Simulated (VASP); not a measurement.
**ZnCdSe2: equation of state with PBE**

The system is ZnCdSe2.

```
Cd Se Zn
1.0
     4.15045    0.00000    0.00000
     0.00000    4.15045    0.00000
     0.00000    0.00000    5.96197
Cd Se Zn
1 2 1
Direct
  0.00000 0.00000 0.00000
  0.50000 0.00000 0.27392
  0.00000 0.50000 0.72608
  0.50000 0.50000 0.50000
```

The cell comes from a database or a generator and needn't be the stable form of this composition.

```json
{
  "Program": "VASP 6.6.1",
  "Task": "equation of state",
  "Functional": "PBE",
  "Potentials or basis": "VASP PAW PBE potentials, release 64 (Cd, Se, Zn)",
  "Cutoff": "520 eV",
  "k mesh": "7 × 7 × 5",
  "Occupations": "fermi-dirac, width 0.05 eV",
  "Spin": "no spin polarisation"
}
```

```yaml
Equilibrium_volume: 26.62 Å³/atom
Bulk_modulus_at_fixed_shape_and_positions: 50 GPa
Pressure_derivative_of_the_bulk_modulus: 4.6
```

Energy against volume, from the lowest point:
```csv
volume (Å³/atom),energy (meV/atom)
24.135,43.51
24.649,26.30
25.162,13.81
25.676,5.54
26.189,1.07
26.703,0.00
27.216,1.98
```

All runs of the series together: 5 min on 1 thread of Intel(R) Xeon(R) 6975P-C (Granite Rapids), on a shared host.

Caveat: the cell was scaled at fixed shape and fractional positions, which overstates the stiffness of a crystal with free parameters, most of all of layers and chains.
